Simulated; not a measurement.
ThH2 under changes of volume

One of the cells (14.374 Å³/atom); the others are scaled copies at fixed shape and fractional positions:

```xyz
3
Lattice="-2.0636 2.0636 2.5317 2.0636 -2.0636 2.5317 2.0636 2.0636 -2.5317" Properties=species:S:1:pos:R:3 pbc="T T T"
Th    0.0000    0.0000    0.0000
H     2.0636    0.0000    1.2658
H     0.0000    2.0636    1.2658
```

* Program: an electronic-structure code
* Functional: PBE
* Potentials or basis: built-in PAW
* Cutoff: 420 eV (not typed: the program's choice for these potentials)
* k mesh: 9 × 9 × 9
* Occupations: fermi-dirac, width 0.05 eV
* Spin: no spin polarisation

| volume (Å³/atom) | energy over the lowest point (meV/atom) | pressure (GPa) |
| --- | --- | --- |
| 13.529 | 0.00 | 0.3 |
| 13.811 | 1.22 | -1.6 |
| 14.092 | 5.62 | -3.3 |
| 14.374 | 12.88 | -4.9 |
| 14.656 | 22.74 | -6.3 |
| 14.938 | ? | ? |

Problem. What does the run at 14.938 Å³/atom give?

Solution. Energy over the lowest point 34.96 meV/atom; pressure -7.5 GPa.

Worked out: A Birch-Murnaghan fit of order 3 (a polynomial in V^(-2/3)) to the other rows has its minimum at 13.57 Å³/atom with B0 = V·E''(V) = 95 GPa and B' = 4.1 at fixed shape and positions, which overstates the stiffness. It gives 34.92 meV/atom at 14.938 Å³/atom, against the run's 34.96, and -dE/dV = -7.5 GPa, against -7.5.

Energies are extrapolated to zero smearing.

Timing: 6 timed runs behind this (PBE single point; inputs of 3 atoms) took 1.2 to 1.6 s of wall time each (median 1.4 s), on 2 threads of Arm Neoverse V1. Launch command: `dft run input.yaml --threads 2 --pin off --max-ram 5120MiB --backend cpu --events-out ev --progress --plain --runs-dir out`. The hosts were shared, so the times are rough. The program was a development build.
